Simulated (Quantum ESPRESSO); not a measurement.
Crystal: TiP.

```
Ti P
1.0
     4.23391    0.00000    0.00000
    -2.11696    3.66667    0.00000
     0.00000    0.00000    4.87092
Ti P
2 2
Direct
  0.33333 0.66667 0.25000
  0.66667 0.33333 0.75000
  0.66667 0.33333 0.25000
  0.33333 0.66667 0.75000
```

The cell comes from a database or a generator and needn't be the stable form of this composition.

* Program: Quantum ESPRESSO 7.5
* Task: single point
* Functional: PBE
* Potentials or basis: SSSP 1.3 efficiency PBE
* Cutoff: 748 eV
* Density cutoff: 5987 eV
* k mesh: 7 × 7 × 6
* Occupations: fermi-dirac, width 0.05 eV
* Spin: no spin polarisation

On this cell: pressure 0.1 GPa; largest force under 0.003 eV/Å; band gap on the k mesh none (metal or under the smearing width).

The same run follows on a disturbed copy (atoms moved at random, drawn with an rms of 0.05 Å):

```
Ti P
1.0
     4.23391    0.00000    0.00000
    -2.11696    3.66667    0.00000
     0.00000    0.00000    4.87092
Ti P
2 2
Cartesian
  0.0050 2.4562 1.1439
  2.1099 1.2188 3.6399
  2.1202 1.2608 1.2327
  -0.0397 2.4430 3.6649
```

Question: What changes?

Answer: The energy (extrapolated to zero smearing) moves by +16.0 meV/atom; pressure 0.4 GPa; largest force 1.088 eV/Å; band gap on the k mesh none (metal or under the smearing width).

Forces on the atoms (eV/Å):
```
Ti  -0.086  0.156  1.073
Ti  -0.215  0.077  0.495
P   -0.036 -0.280 -0.544
P    0.337  0.048 -1.025
```

Stress tensor (GPa, compression positive):
```
 0.84  0.77  0.07
 0.77 -0.45 -0.09
 0.07 -0.09  0.88
```

Of two timed runs behind this (PBE single point; inputs of 4 atoms), the shorter took 42 s of wall time and the longer 2.4 min, on one thread of Intel Xeon 6975P-C (Granite Rapids). Launch command of the longer: `OMP_NUM_THREADS=1 pw.x -in pw.in > pw.out`. The hosts were shared with other jobs, which can slow a run.
